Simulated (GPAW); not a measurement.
Runs of GPAW 26.7.0 on InTe. It takes space group Fm-3m (No. 225, cubic). The conventional cell has a = 6.160 Å, b = 6.160 Å, c = 6.160 Å, α = 90.00°, β = 90.00°, γ = 90.00°. Around Te (site symmetry m-3m) lie 6 In at 3.08 Å. In (site symmetry m-3m) is surrounded by 6 Te at 3.08 Å. 

| task | level | potentials or basis | spin | cell | k mesh | cutoff (eV) | eigensolver | maxiter | optimizer | fmax | max steps | mesh quality | gap on the mesh (eV) | pressure (GPa) | relaxed volume (Å³/atom) |
| --- | --- | --- | --- | --- | --- | --- | --- | --- | --- | --- | --- | --- | --- | --- | --- |
| relaxation of cell and atoms | BLYP+D3(BJ) | PAW data sets generated in the run's folder for this functional, pw | off | relaxed | 8 × 8 × 8 | 600 | davidson | 150 | BFGS | 0.01 eV/Å | 60 | not flagged | none | 0.0 | (a) |
| relaxation of cell and atoms | revPBE+D3(BJ) | the program's PAW data sets (release 1.2.1) made for this functional, pw | off | relaxed | 8 × 8 × 8 | 600 | - | 150 | BFGS | 0.02 eV/Å | 40 | not flagged | none | 0.0 | 28.99 |
| single point | LDA | the program's PAW data sets (release 1.2.1) made for this functional, pw | non-collinear, zero start, SOC | as given | 3 × 3 × 3 | 600 | - | 150 | - | - | - | coarse | none | - | - |
| relaxation of cell and atoms | RPBE+D4 | the program's PAW data sets (release 1.2.1) made for this functional, pw | off | relaxed to 2 GPa | 8 × 8 × 8 | 600 | - | 150 | BFGS | 0.01 eV/Å | 60 | not flagged | none | 2.0 | - |
| relaxation of cell and atoms | RPBE+D3(BJ) | the program's PAW data sets (release 1.2.1) made for this functional, pw | off | relaxed to 10 GPa | 8 × 8 × 8 | 600 | - | 150 | LBFGS | 0.05 eV/Å | 100 | not flagged | none | 9.7 | - |
| relaxation of cell and atoms | PBEsol+D3(BJ) | PAW data sets generated in the run's folder for this functional, pw | off | relaxed | 8 × 8 × 8 | 600 | - | 150 | BFGS | 0.01 eV/Å | 40 | not flagged | none | 0.0 | 27.83 |
| relaxation of cell and atoms | revPBE+D4 | the program's PAW data sets (release 1.2.1) made for this functional, pw | off | relaxed | 8 × 8 × 8 | 600 | - | 150 | BFGS | 0.01 eV/Å | 40 | not flagged | none | 0.0 | (b) |
| single point | YS-PBE0 | GPAW PAW data sets (gpaw-data 1.2.1), pw | off | as given | 4 × 4 × 4 | 450 | - | 60 | - | - | - | coarse | none | - | - |
| relaxation of cell and atoms | PBEsol+D4 | PAW data sets generated in the run's folder for this functional, pw | off | relaxed | 8 × 8 × 8 | 600 | - | 150 | FIRE | 0.01 eV/Å | 100 | not flagged | none | 0.1 | 28.30 |

Alike in all rows: smearing fermi-dirac 0.05 eV.

Task: Estimate the missing entries.

Result: (a) 29.98; (b) 29.34.

Caveats: some runs use coarse meshes; the real-space grid changes only in steps as the cell moves (some runs); pairwise dispersion overbinds metals, which lowers pressure and volume (some runs); this program's spin-orbit splittings come out too wide for heavy elements (some runs); the volume moved by over 15 % at a fixed basis, so the end points are rough (some runs); exact exchange converges slowly with the k mesh, and this mesh is small (some runs); the PAW data sets were made with another functional, which shifts forces and pressure a little (some runs).

A k mesh can miss the band edges, and rows without SOC leave out spin-orbit coupling on In, Te.

A gap of «none» marks a metal or a gap under the smearing width.

Run times: 9 timed runs behind this (inputs of 2 atoms) needed 41 s to 8.1 min of wall time each (median 82 s), on 1 to 4 threads or MPI ranks of Arm Neoverse V1 or Arm Neoverse V2. For example: LDA single point with spin-orbit coupling, 41 s on 4 MPI ranks; BLYP+D3(BJ) cell relaxation, 47 s on one thread; PBEsol+D3(BJ) cell relaxation, 68 s on one thread; RPBE+D3(BJ) cell relaxation, 86 s on one thread; RPBE+D4 cell relaxation, 1.9 min on one thread; YS-PBE0 single point, 8.1 min on 4 MPI ranks. The times give a sense of scale, and aren't a controlled comparison. The hosts were shared with other jobs.
